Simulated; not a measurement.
**Sensitivity of the gradients in ZnH2SO5 to the input**

Cell: a Materials Project structure (computed, not necessarily an observed phase).

Space group C2/c (No. 15); a = 6.9024, b = 7.7771, c = 7.6221 Å, β = 115.34°.

```csv
site,Wyckoff,site symmetry,x,y,z
Zn,4d,-1,0.2500,0.2500,0.5000
H,8f,1,0.4123,0.0417,0.7960
S,4e,2,0.5000,0.5944,0.7500
O9,8f,1,0.4780,0.7044,0.8991
O13,8f,1,0.8048,0.9828,0.6584
O17,4e,2,0.5000,0.1158,0.7500
```

One atom of each set is listed; the run and its k-mesh use a cell of 18 atoms with edges of 5.20, 5.20, 7.62 Å.

Reference run. Method: Kohn–Sham DFT, PBE, plane waves and PAW, scalar-relativistic, 420 eV cutoff, Γ-centred 5×5×4 k-points, Fermi–Dirac smearing 0.02 eV.

Problem. The input is changed as follows: `basis.xc_grid`: not typed → 3. What happens to V_zz (10²¹ V/m²) and η?

Solution. 

| site | V_zz reference | η reference | V_zz changed | η changed |
| --- | --- | --- | --- | --- |
| Zn | 2.49 | 0.69 | 2.49 | 0.69 |
| H | 2.92 | 0.06 | 2.92 | 0.06 |
| S | -0.92 | 0.83 | -0.92 | 0.83 |
| O9 | 14.42 | 0.18 | 14.42 | 0.18 |
| O13 | 14.15 | 0.30 | 14.15 | 0.30 |
| O17 | 9.55 | 0.85 | 9.55 | 0.85 |

All printed values agree. SCF iterations: 8 and 8.

On the reference run: The largest force is 0.3 eV/Å, so the atoms aren't at the calculated equilibrium and relaxing them would move these values. The lattice is static: at room temperature water may turn and average the couplings of its hydrogen.

Cost: of two timed runs behind this (inputs of 18 atoms), the shorter took 38 s of wall time and the longer 39 s, on one thread of Arm Neoverse V1. Launch command: `dft run input.yaml --threads 1 --pin off --max-ram 2560MiB --backend cpu --events-out ev --progress --plain --runs-dir out`. The hosts were shared, so the times are rough. The program was a development build.
